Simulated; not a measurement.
CuCl:

```
Cu Cl
1.0
     3.91000    0.00000    0.00000
    -1.95500    3.38616    0.00000
     0.00000    0.00000    6.42000
Cu Cl
2 2
Direct
  0.66667 0.33333 0.50000
  0.33333 0.66667 0.00000
  0.66667 0.33333 0.88500
  0.33333 0.66667 0.38500
```

Base run:

```yaml
Program: an electronic-structure code
Functional: PBEsol
Potentials_or_basis: all-electron LAPW, non-relativistic
Cutoff: 256 eV (chosen from the basis error)
Basis_error_allowed: 0.002 eV/atom
k_mesh: 8 × 8 × 4
Occupations: fermi-dirac, width 0.05 eV
Spin: no spin polarisation
```

Its results: band gap on the k mesh 0.65 eV, direct; pressure -4.8 GPa; largest force 0.057 eV/Å.

Problem. The run is repeated on the same cell with these changes: potentials or basis from all-electron LAPW, non-relativistic to all-electron PAW datasets made for the crystal. What comes out?

Solution. Band gap on the k mesh 0.34 eV, direct; pressure -5.9 GPa; largest force 0.025 eV/Å.

The runs don't all hold the same shells in valence.

Time and hardware: of two timed runs behind this (PBEsol band structure; inputs of 4 atoms), the shorter needed 55 s of wall time and the longer 65 s, on 2 threads of Intel Xeon at 2.5 GHz (Skylake/Cascade Lake). The hosts were shared, and the program was a development build.
